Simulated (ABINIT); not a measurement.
# GdMg (Pm-3m) in ABINIT: reference runs

How does GdMg come out in PBE? The cell is run as given.

Program: ABINIT 10.8.3 (patched build). These are calculated values, not measurements. Logs are shortened: lines on timing, memory, paths and dates and some standing lists are left out, and cuts for length are marked. The log counts tension as positive stress, the text compression.

**1. Starting point**

Symmetry: Pm-3m, No. 221, cubic system. The conventional cell has a = 3.824 Å, b = 3.824 Å, c = 3.824 Å, α = 90.00°, β = 90.00°, γ = 90.00°. Gd (site symmetry m-3m) is surrounded by 8 Mg at 3.31 Å. Mg (site symmetry m-3m) is surrounded by 8 Gd at 3.31 Å.

**2. Single point, PBE, collinear spin, ferromagnetic start**

Contents of run.abi:

```
# Pseudopotentials
pp_dirpath "./"
pseudos "Gd.GGA_PBE-JTH.xml, Mg.GGA_PBE-JTH.xml"

# Structure
acell 7.2263127006 7.2263127006 7.2263127006
rprim
     1.0000000000     0.0000000000     0.0000000000
     0.0000000000     1.0000000000     0.0000000000
     0.0000000000     0.0000000000     1.0000000000
ntypat 2
znucl 64 12
natom 2
typat 1 2
xred
     0.0000000000     0.0000000000     0.0000000000
     0.5000000000     0.5000000000     0.5000000000

# Plane-wave basis
ecut 20.0
pawecutdg 40.0

# k points
kptopt 1
ngkpt 7 7 7
nshiftk 1
shiftk 0.0 0.0 0.0

# Exchange and correlation
ixc 11

# Bands and occupations
nband 23
occopt 3
tsmear 0.05 eV

# Spin
nsppol 2
spinat
     0.0000000000     0.0000000000     7.0000000000
     0.0000000000     0.0000000000     0.0000000000

# SCF cycle
nstep 100
tolvrs 1.0e-9

# Output
iomode 3
prtwf 0
prtden 0
prteig 0
prtebands 0
enunit 1
```

Potentials or basis: JTH PAW PBE v2.0.

The run is started by

```console
> abinit run.abi > log 2>&1
```

run.abo:

```text
.Version 10.8.3 of ABINIT
 Symmetries : space group Pm -3 m (#221); Bravais cP (primitive cubic)
================================================================================
 Values of the parameters that define the memory need of the present run
     intxc =       0    ionmov =       0      iscf =      17    lmnmax =      32
     lnmax =       8     mgfft =      30  mpssoang =       4    mqgrid =    3001
     natom =       2  nloc_mem =       2    nspden =       2   nspinor =       1
    nsppol =       2      nsym =      48    n1xccc =       1    ntypat =       2
    occopt =       3   xclevel =       2
       mpw =        1623          nfft =       27000          nkpt =          20
 PAW method is used; the additional fine FFT grid is defined by:
   mgfftf=        45    nfftf =     91125
================================================================================
================================================================================

--------------------------------------------------------------------------------
------------- Echo of variables that govern the present computation ------------
--------------------------------------------------------------------------------
 -outvars: echo values of preprocessed input variables --------
            acell      7.2263127006E+00  7.2263127006E+00  7.2263127006E+00 Bohr
              amu      1.57250000E+02  2.43050000E+01
             ecut      2.00000000E+01 Hartree
           enunit           1
              ixc          11
         kptrlatt        7    0    0      0    7    0      0    0    7
          kptrlen      5.05841889E+01
            natom           2
            nband          23
            ngfft          30      30      30
          ngfftdg          45      45      45
             nkpt          20
           nspden           2
           nsppol           2
            nstep         100
             nsym          48
           ntypat           2
           occopt           3
        pawecutdg      4.00000000E+01 Hartree
         pawxcdev           0
           prtden           0
        prtebands           0
           prteig           0
            prtwf           0
          spgroup         221
           spinat      0.0000000000E+00  0.0000000000E+00  7.0000000000E+00
                       0.0000000000E+00  0.0000000000E+00  0.0000000000E+00
           tolvrs      1.00000000E-09
           tsmear      1.83746611E-03 Hartree
            typat      1  2
           useylm           1
           xangst      0.0000000000E+00  0.0000000000E+00  0.0000000000E+00
                       1.9119999987E+00  1.9119999987E+00  1.9119999987E+00
            xcart      0.0000000000E+00  0.0000000000E+00  0.0000000000E+00
                       3.6131563503E+00  3.6131563503E+00  3.6131563503E+00
             xred      0.0000000000E+00  0.0000000000E+00  0.0000000000E+00
                       5.0000000000E-01  5.0000000000E-01  5.0000000000E-01
            znucl       64.00000   12.00000

================================================================================

 chkinp: Checking input parameters for consistency.

================================================================================
== DATASET  1 ==================================================================

--- !DatasetInfo
iteration_state: {dtset: 1, }
dimensions: {natom: 2, nkpt: 20, mband: 23, nsppol: 2, nspinor: 1, nspden: 2, mpw: 1623, }
cutoff_energies: {ecut:  20.0, pawecutdg:  40.0, }
electrons: {nelect:   2.80000000E+01, charge:   0.00000000E+00, occopt:   3.00000000E+00, tsmear:   1.83746611E-03, }
meta: {optdriver: 0, ionmov: 0, optcell: 0, iscf: 17, paral_kgb: 0, }
...

 Exchange-correlation functional for the present dataset will be:
  GGA: Perdew-Burke-Ernzerhof functional - ixc=11
  J.P.Perdew, K.Burke, M.Ernzerhof, PRL 77, 3865 (1996)

 Real(R)+Recip(G) space primitive vectors, cartesian coordinates (Bohr,Bohr^-1):
 R(1)=  7.2263127  0.0000000  0.0000000  G(1)=  0.1383832  0.0000000  0.0000000
 R(2)=  0.0000000  7.2263127  0.0000000  G(2)=  0.0000000  0.1383832  0.0000000
 R(3)=  0.0000000  0.0000000  7.2263127  G(3)=  0.0000000  0.0000000  0.1383832
 Unit cell volume ucvol=  3.7735512E+02 bohr^3
 Angles (23,13,12)=  9.00000000E+01  9.00000000E+01  9.00000000E+01 degrees

 Coarse grid specifications (used for wave-functions):

 getcut: wavevector=  0.0000  0.0000  0.0000  ngfft=  30  30  30
         ecut(hartree)=     20.000   => boxcut(ratio)=   2.06217

 Fine grid specifications (used for densities):

 getcut: wavevector=  0.0000  0.0000  0.0000  ngfft=  45  45  45
         ecut(hartree)=     40.000   => boxcut(ratio)=   2.13866

--- Pseudopotential description ------------------------------------------------
- pspini: atom type   1  psp file is ./Gd.GGA_PBE-JTH.xml
 Pseudopotential format is: paw10
 basis_size (lnmax)=  8 (lmn_size= 32), orbitals=   0   0   1   1   2   2   3   3
 Spheres core radius: rc_sph= 2.51208759
 Shapefunction is SIN type: shapef(r)=[sin(pi*r/rshp)/(pi*r/rshp)]**2
 Radius for shape functions =  2.31972311
 Compensation charge density is not taken into account in XC energy/potential

- pspini: atom type   2  psp file is ./Mg.GGA_PBE-JTH.xml
 Pseudopotential format is: paw10
 basis_size (lnmax)=  4 (lmn_size=  8), orbitals=   0   0   1   1
 Spheres core radius: rc_sph= 1.90157919
 Shapefunction is SIN type: shapef(r)=[sin(pi*r/rshp)/(pi*r/rshp)]**2
 Radius for shape functions =  1.70710089
 Compensation charge density is not taken into account in XC energy/potential

   2.65172400E+03                                ecore*ucvol(ha*bohr**3)
--------------------------------------------------------------------------------

================================================================================

--- !BeginCycle
iteration_state: {dtset: 1, }
solver: {iscf: 17, nstep: 100, nline: 4, wfoptalg: 10, }
tolerances: {tolvrs: 1.00E-09, }
...

     iter   Etot(hartree)      deltaE(h)  residm     nres2   difmagsph maxmagsph
 ETOT  1  -182.19693967389    -1.822E+02 2.701E+00 8.300E+02 6.683E-01 6.683E-01
 ETOT  2  -196.50971067085    -1.431E+01 8.418E-01 2.715E+03 1.134E+00 1.151E+00
 ETOT  3  -180.50164069172     1.601E+01 9.213E-02 8.668E+02 2.001E+00 2.004E+00
 ETOT  4  -176.02428293443     4.477E+00 9.972E-02 1.555E+02 1.891E+00 3.895E+00
 ETOT  5  -175.99607452592     2.821E-02 1.650E-01 3.022E+01 2.734E+00 6.629E+00
 ETOT  6  -176.27977913191    -2.837E-01 4.262E-01 2.324E+02 3.852E+00 2.778E+00
 ETOT  7  -176.25281783978     2.696E-02 6.089E-03 2.036E+02 2.783E-01 3.056E+00
 ETOT  8  -176.13621771165     1.166E-01 1.943E-02 1.035E+02 1.169E+00 4.225E+00
 ETOT  9  -176.13957616413    -3.358E-03 2.225E-03 1.031E+02 8.163E-03 4.217E+00
 ETOT 10  -176.15076406897    -1.119E-02 5.728E-01 2.307E+01 1.928E+00 6.145E+00
[... 17 lines left out ...]
 ETOT 28  -176.10630769389    -2.654E-05 2.683E-04 8.241E-03 2.158E-02 7.087E+00
 ETOT 29  -176.10629421161     1.348E-05 1.124E-04 2.742E-03 7.331E-03 7.095E+00
 ETOT 30  -176.10628734660     6.865E-06 2.144E-04 5.646E-04 4.262E-03 7.099E+00
 ETOT 31  -176.10628493320     2.413E-06 3.573E-05 6.255E-05 3.238E-03 7.102E+00
 ETOT 32  -176.10628509027    -1.571E-07 1.835E-04 5.838E-06 1.394E-03 7.104E+00
 ETOT 33  -176.10628512656    -3.629E-08 3.514E-05 3.949E-07 1.229E-04 7.104E+00
 ETOT 34  -176.10628513533    -8.770E-09 1.305E-04 2.587E-07 8.583E-05 7.104E+00
 ETOT 35  -176.10628513524     9.419E-11 4.922E-05 3.047E-08 2.566E-05 7.104E+00
 ETOT 36  -176.10628513522     1.006E-11 8.346E-05 3.838E-09 1.744E-05 7.104E+00
 ETOT 37  -176.10628513524    -1.995E-11 6.708E-05 7.166E-10 4.512E-06 7.104E+00

 At SCF step   37       nres2   =  7.17E-10 < tolvrs=  1.00E-09 =>converged.

 Cartesian components of stress tensor (hartree/bohr^3)
  sigma(1 1)= -1.01548533E-05  sigma(3 2)=  0.00000000E+00
  sigma(2 2)= -1.01548533E-05  sigma(3 1)=  0.00000000E+00
  sigma(3 3)= -1.01548533E-05  sigma(2 1)=  0.00000000E+00

--- !ResultsGS
iteration_state: {dtset: 1, }
comment   : Summary of ground state results
lattice_vectors:
- [  7.2263127,   0.0000000,   0.0000000, ]
- [  0.0000000,   7.2263127,   0.0000000, ]
- [  0.0000000,   0.0000000,   7.2263127, ]
lattice_lengths: [   7.22631,    7.22631,    7.22631, ]
lattice_angles: [ 90.000,  90.000,  90.000, ] # degrees, (23, 13, 12)
lattice_volume:   3.7735512E+02
convergence: {deltae: -1.995E-11, res2:  7.166E-10, residm:  6.708E-05, diffor: null, }
etotal    :  -1.76106285E+02
entropy   :   0.00000000E+00
fermie    :   1.21375070E-01
cartesian_stress_tensor: # hartree/bohr^3
- [ -1.01548533E-05,   0.00000000E+00,   0.00000000E+00, ]
- [  0.00000000E+00,  -1.01548533E-05,   0.00000000E+00, ]
- [  0.00000000E+00,   0.00000000E+00,  -1.01548533E-05, ]
pressure_GPa:   2.9877E-01
xred      :
- [  0.0000E+00,   0.0000E+00,   0.0000E+00, Gd]
- [  5.0000E-01,   5.0000E-01,   5.0000E-01, Mg]
cartesian_forces: # hartree/bohr
- [ -0.00000000E+00,  -0.00000000E+00,  -0.00000000E+00, ]
- [ -0.00000000E+00,  -0.00000000E+00,  -0.00000000E+00, ]
force_length_stats: {min:   0.00000000E+00, max:   0.00000000E+00, mean:   0.00000000E+00, }
...

 Integrated electronic and magnetization densities in atomic spheres:
 ------------------------------------------------------------------------------------------------------------
 Radius=ratsph(iatom), smearing ratsm=  0.0000. Diff(up-dn)=approximate z local magnetic moment.
    Atom    Radius    up_density   dn_density  Total(up+dn)  Diff(up-dn)
    1 Gd   2.51209    11.259052     4.155498     15.414550     7.103554
    2 Mg   1.90158     4.117553     4.118738      8.236291    -0.001185
 ------------------------------------------------------------------------------------------------------------
  Sum:                15.376605     8.274236     23.650841     7.102369
 Total magnetization (from the atomic spheres):                7.102369
 Total magnetization (exact up - dn):                          7.562808

================================================================================

 ----iterations are completed or convergence reached----

 Mean square residual over all n,k,spin=   13.880E-08; max=  67.077E-06
 reduced coordinates (array xred) for    2 atoms
       0.000000000000      0.000000000000      0.000000000000
       0.500000000000      0.500000000000      0.500000000000
 rms dE/dt=  0.0000E+00; max dE/dt=  0.0000E+00; dE/dt below (all hartree)
    1       0.000000000000      0.000000000000      0.000000000000
    2       0.000000000000      0.000000000000      0.000000000000

 cartesian coordinates (angstrom) at end:
    1      0.00000000000000     0.00000000000000     0.00000000000000
    2      1.91199999871109     1.91199999871109     1.91199999871109

 cartesian forces (hartree/bohr) at end:
    1     -0.00000000000000    -0.00000000000000    -0.00000000000000
    2     -0.00000000000000    -0.00000000000000    -0.00000000000000
 frms,max,avg= 0.0000000E+00 0.0000000E+00   0.000E+00  0.000E+00  0.000E+00 h/b

 cartesian forces (eV/Angstrom) at end:
    1     -0.00000000000000    -0.00000000000000    -0.00000000000000
    2     -0.00000000000000    -0.00000000000000    -0.00000000000000
 frms,max,avg= 0.0000000E+00 0.0000000E+00   0.000E+00  0.000E+00  0.000E+00 e/A
 length scales=  7.226312700600  7.226312700600  7.226312700600 bohr
              =  3.823999997422  3.823999997422  3.823999997422 angstroms
 Fermi (or HOMO) energy (eV) =   3.30278   Average Vxc (eV)=  -9.14297
 Eigenvalues (   eV  ) for nkpt=  20  k points, SPIN UP:
 kpt#   1, nband= 23, wtk=  0.00292, kpt=  0.0000  0.0000  0.0000 (reduced coord)
 -72.00966  -42.08621  -38.76181  -38.76181  -38.76181  -19.38188  -19.38188  -19.38188
  -2.48976   -1.37800   -1.37800   -1.37800   -1.37057   -1.37057   -1.37057   -1.35969
   2.55878    2.55878    6.66631    6.66631    6.66631    8.02116    8.02116
 prteigrs : prtvol=0 or 1, do not print more k-points.

 Eigenvalues (   eV  ) for nkpt=  20  k points, SPIN DOWN:
 kpt#   1, nband= 23, wtk=  0.00292, kpt=  0.0000  0.0000  0.0000 (reduced coord)
 -72.01083  -38.88938  -38.76313  -38.76313  -38.76313  -16.98035  -16.98035  -16.98035
  -2.05525    3.54179    3.54179    3.78281    3.78281    3.78281    3.81234    3.81234
   3.81234    3.88568    7.74008    7.74008    7.74008    8.47821    8.47821
 prteigrs : prtvol=0 or 1, do not print more k-points.

--- !EnergyTerms
iteration_state     : {dtset: 1, }
comment             : Components of total free energy in Hartree
kinetic             :  1.51435111164176E+01
hartree             :  4.30779096336473E+01
xc                  : -7.00785659094240E+00
Ewald energy        : -1.03213847941153E+02
psp_core            :  7.02713128963427E+00
local_psp           : -1.07752709684135E+02
PAW spherical_terms : -2.33798392582586E+01
internal            : -1.76105701434790E+02
'-kT*entropy'       : -5.70725434829166E-04
total_energy        : -1.76106272160225E+02
total_energy_eV     : -4.79209579209173E+03
...

--- !EnergyTermsDC
iteration_state     : {dtset: 1, }
comment             : '"Double-counting" decomposition of free energy'
band_energy         : -2.09175523031618E+01
Ewald energy        : -1.03213847941153E+02
psp_core            :  7.02713128963427E+00
xc_dc               : -4.09704180195525E+01
PAW spherical_terms : -1.80310274355773E+01
internal            : -1.76105714409810E+02
'-kT*entropy'       : -5.70725434829166E-04
total_energy_dc     : -1.76106285135245E+02
total_energy_dc_eV  : -4.79209614516001E+03
...

--- !EnergyTermsWithPAWCore
iteration_state     : {dtset: 1, }
comment             : 'Components of total free energy, including PAW core contributions'
Total energy        : -1.14719781609842E+04
Total energy DC     : -1.14719781739592E+04
Total energy (eV)   : -3.12168428744000E+05
Total energy DC (eV): -3.12168429097068E+05
...

 Cartesian components of stress tensor (hartree/bohr^3)
  sigma(1 1)= -1.01548533E-05  sigma(3 2)=  0.00000000E+00
  sigma(2 2)= -1.01548533E-05  sigma(3 1)=  0.00000000E+00
  sigma(3 3)= -1.01548533E-05  sigma(2 1)=  0.00000000E+00

-Cartesian components of stress tensor (GPa)         [Pressure=  2.9877E-01 GPa]
- sigma(1 1)= -2.98766100E-01  sigma(3 2)=  0.00000000E+00
- sigma(2 2)= -2.98766100E-01  sigma(3 1)=  0.00000000E+00
- sigma(3 3)= -2.98766100E-01  sigma(2 1)=  0.00000000E+00

== END DATASET(S) ==============================================================
================================================================================

 -outvars: echo values of variables after computation  --------
            acell      7.2263127006E+00  7.2263127006E+00  7.2263127006E+00 Bohr
           etotal     -1.7610628514E+02
            fcart     -0.0000000000E+00 -0.0000000000E+00 -0.0000000000E+00
                      -0.0000000000E+00 -0.0000000000E+00 -0.0000000000E+00
           strten     -1.0154853322E-05 -1.0154853322E-05 -1.0154853322E-05
                       0.0000000000E+00  0.0000000000E+00  0.0000000000E+00
           xangst      0.0000000000E+00  0.0000000000E+00  0.0000000000E+00
                       1.9119999987E+00  1.9119999987E+00  1.9119999987E+00
             xred      0.0000000000E+00  0.0000000000E+00  0.0000000000E+00
                       5.0000000000E-01  5.0000000000E-01  5.0000000000E-01
 Calculation completed.
```

Run time: 2.8 min. Hardware: 1 thread of Intel Xeon Platinum 8259CL at 2.50GHz (Skylake/Cascade Lake), shared host; peak memory 0.18 GiB.

Results:

```
Free energy                                           : -4792.0961 eV
Pressure                                              : 0.3 GPa
Band gap on the k mesh                                : none (metal or under the smearing width)
Net moment                                            : 7.56 μB per cell
Site moments                                          : Gd +7.10; Mg -0.00 μB
Valence electrons inside the program's atomic spheres : Gd 15.41; Mg 8.24
```

Levels at points of the mesh, in eV from the Fermi level:
Spin up:
```csv
k point,band 14,band 15,band 16,band 17,band 18,band 19,band 20,band 21,band 22,band 23
"(0.00, 0.00, 0.00)",-4.67,-4.67,-4.66,-0.74,-0.74,3.36,3.36,3.36,4.72,4.72
```
Spin down:
```csv
k point,band 7,band 8,band 9,band 10,band 11,band 12,band 13,band 14
"(0.00, 0.00, 0.00)",-20.28,-20.28,-5.36,0.24,0.24,0.48,0.48,0.48
```

Caveat: spin-orbit coupling is left out, which moves the levels of the heavy elements; without U or exact exchange the f levels are misplaced, which can shift volumes. The state reached can hang on the start; a lower one may exist.

(Continued in part 2 of 2.)
